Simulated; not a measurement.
The system is ScGa3.

```
Ga Sc
1.0
     4.09500    0.00000    0.00000
     0.00000    4.09500    0.00000
     0.00000    0.00000    4.09500
Ga Sc
3 1
Cartesian
  2.0475 2.0475 0.0000
  2.0475 0.0000 2.0475
  0.0000 2.0475 2.0475
  0.0000 0.0000 0.0000
```

* Program: an electronic-structure code
* Task: relaxation of cell and atoms
* Functional: r2SCAN
* Dispersion: D3(BJ)-ATM
* Potentials or basis: built-in PAW
* Cutoff: 500 eV (not typed: the program's choice for these potentials)
* k mesh: 7 × 7 × 7
* Occupations: fermi-dirac, width 0.05 eV
* Spin: no spin polarisation

At the start: volume 17.17 Å³/atom.

Task: How do energy, volume and symmetry change on relaxing?

Result: It ends after 5 steps and the volume is 16.60 Å³/atom (-3.3 %); space group Pm-3m (No. 221, to 0.05 Å).

The path:
```
step  energy change (eV)  largest force (eV/Å)  volume (Å³)
   1              0.0000                0.0000        68.67
   2             -0.0157                0.0000        65.27
   3             -0.0202                0.0000        66.48
   4             -0.0203                0.0000        66.40
   5             -0.0191                0.0000        66.40
```

Final structure:
```cif
data_structure
_symmetry_space_group_name_H-M 'P 1'
_symmetry_Int_Tables_number 1
_cell_length_a 4.0493
_cell_length_b 4.0493
_cell_length_c 4.0493
_cell_angle_alpha 90.000
_cell_angle_beta 90.000
_cell_angle_gamma 90.000
_cell_volume 66.40
loop_
_atom_site_label
_atom_site_type_symbol
_atom_site_fract_x
_atom_site_fract_y
_atom_site_fract_z
_atom_site_occupancy
Ga1 Ga 0.50000 0.50000 0.00000 1
Ga2 Ga 0.50000 0.00000 0.50000 1
Ga3 Ga 0.00000 0.50000 0.50000 1
Sc1 Sc 0.00000 0.00000 0.00000 1
```

Caveat: the plane-wave basis is chosen anew once the cell has moved, so the energies of steps on either side of that aren't comparable; pairwise dispersion overbinds metals, which lowers pressure and volume; the PAW data sets come from PBE, with cores solved anew for the run's functional, which leaves a small shift of forces and pressure.

The run behind this (4 atoms in its input) took 12 s on 2 threads of Intel Xeon Platinum 8488C (Sapphire Rapids), with a peak memory of 0.58 GiB. Launch command: `dft run input.yaml --threads 2 --pin off --max-ram 5632MiB --backend cpu --events-out ev --progress --plain --runs-dir out`. The host was shared, so the time is rough. The program was a development build.
